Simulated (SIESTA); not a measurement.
Runs of SIESTA 5.4.2 on CrSBr. It takes space group Pmmn (No. 59, orthorhombic). The conventional cell has a = 3.540 Å, b = 4.755 Å, c = 8.394 Å, α = 90.00°, β = 90.00°, γ = 90.00°. Around Br (site symmetry mm2) lie 2 Cr at 2.51 Å. Around Cr (site symmetry mm2) lie 4 S at 2.39 to 2.42 Å and 2 Br at 2.51 Å. S (site symmetry mm2) is surrounded by 4 Cr at 2.39 to 2.42 Å. The cell is a database's computed one.

```tsv
task	level	potentials or basis	k mesh	mesh quality	gap on the mesh (eV)	pressure (GPa)	moment (μB)	largest force (eV/Å)
band structure	PBEsol	PseudoDojo 0.4 standard (PBEsol files), DZP (energy shift 0.003 Ry; two zetas on semicore shells)	8 × 6 × 3	not flagged	0.21	-2.7	6.00	(c)
band structure	AM05	PseudoDojo 0.4 standard (PBEsol files), DZP (energy shift 0.003 Ry; two zetas on semicore shells)	8 × 6 × 3	not flagged	0.12	-2.4	6.00	0.31
band structure	vdW-DF-cx	PseudoDojo 0.4 standard (PBE files), DZP (energy shift 0.003 Ry; two zetas on semicore shells)	8 × 6 × 3	not flagged	0.25	(b)	6.00	(d)
band structure	LDA	PseudoDojo 0.4 standard (LDA files), DZP (energy shift 0.003 Ry; two zetas on semicore shells)	8 × 6 × 3	not flagged	(a)	-5.1	6.00	0.40
```

Alike in all rows: spin collinear, ferromagnetic start; cell as given; smearing fermi-dirac 0.05 eV; grid cutoff 800 Ry; energy shift 0.003 Ry.

Task: Estimate the missing entries.

Result: (a) 0.10; (b) -1.8; (c) 0.25; (d) 0.11.

Caveats: the basis of atomic orbitals isn't converged, which shifts pressures, moduli and gaps; only a ferromagnetic start was run, and an antiferromagnetic order may lie lower in energy; the potentials were made for another functional, which shifts forces and pressure (some runs).

A k mesh can miss the band edges, and the runs leave out spin-orbit coupling on Br.

Wall time of the runs with 6 atoms in the input: AM05 band structure, 2.3 min; vdW-DF-cx band structure, 3.5 min; LDA band structure, 6 min; PBEsol band structure, 7.1 min. They ran on one thread of AMD EPYC 9R45 (Zen 5) or Intel Xeon Platinum 8375C (Ice Lake). Launch command of the longest: `siesta CrSBr.fdf > CrSBr.out 2>&1`. The times give a sense of scale, and aren't a controlled comparison. The hosts were shared, so the times are rough.
